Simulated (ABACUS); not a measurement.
# SiC (Moissanite 3C): single point with WC

**What was measured.**

“Insight into the structural, elastic and electronic properties of a new orthorhombic 6O-SiC polytype”, 2020, pmc:7200658 quotes, for a bulk crystal of SiC: band gap 2.4 eV (indirect).

Crystal: SiC (Moissanite 3C).

```
Si C
1.0
    -2.17900    0.00000    2.17900
     0.00000    2.17900    2.17900
    -2.17900    2.17900    0.00000
Si C
1 1
Direct
  0.00000 0.00000 0.00000
  0.25000 0.25000 0.25000
```

```json
{
  "Program": "ABACUS 3.10.1",
  "Task": "single point",
  "Functional": "WC",
  "Potentials or basis": "SG15 ONCV 1.2 PBE",
  "Cutoff": "1116 eV",
  "Density cutoff": "4463 eV",
  "Basis": "plane waves",
  "k mesh": "8 × 8 × 8",
  "Occupations": "fermi-dirac, width 0.05 eV",
  "Spin": "no spin polarisation",
  "Radial cutoff of the potentials (pseudo_rcut)": "10 bohr",
  "SCF threshold on the density": "1e-08",
  "Max SCF steps": "100",
  "Eigensolver": "dav",
  "Mixing": "broyden",
  "Mixing share": "0.7",
  "Symmetry key": "1",
  "Bands": "14"
}
```

```
Pressure               : 2.4 GPa
Band gap on the k mesh : 1.27 eV, indirect (least direct gap 4.44 eV)
```

Levels at points of the mesh, in eV from the valence-band top:
| k point | band 2 | band 3 | band 4 | band 5 | band 6 | band 7 |
| --- | --- | --- | --- | --- | --- | --- |
| (0.00, 0.00, 0.00) | 0.00 | 0.00 | 0.00 | 6.18 | 7.33 | 7.33 |
| (0.50, 0.50, 0.50) | -8.55 | -1.04 | -1.04 | 5.39 | 7.20 | 7.20 |
| (0.50, 0.50, 0.00) | -7.79 | -3.17 | -3.17 | 1.27 | 4.23 | 13.98 |

Run time: 3.6 s on 4 MPI ranks on Intel(R) Xeon(R) Platinum 8488C (Sapphire Rapids), with other jobs on the host, peak memory 0.2 GiB a rank.

A measured gap of SiC is 2.4 eV (indirect; quoted in “Insight into the structural, elastic and electronic properties of a new orthorhombic 6O-SiC polytype”, 2020, pmc:7200658); the calculated 1.27 eV misses it by -1.13 eV. The value is that of WC on a finite k mesh, which can miss the band edges, without temperature or zero-point motion. Semilocal functionals fall short of measured gaps as a rule.

Caveat: the potentials were made for another functional, which shifts forces and pressure.
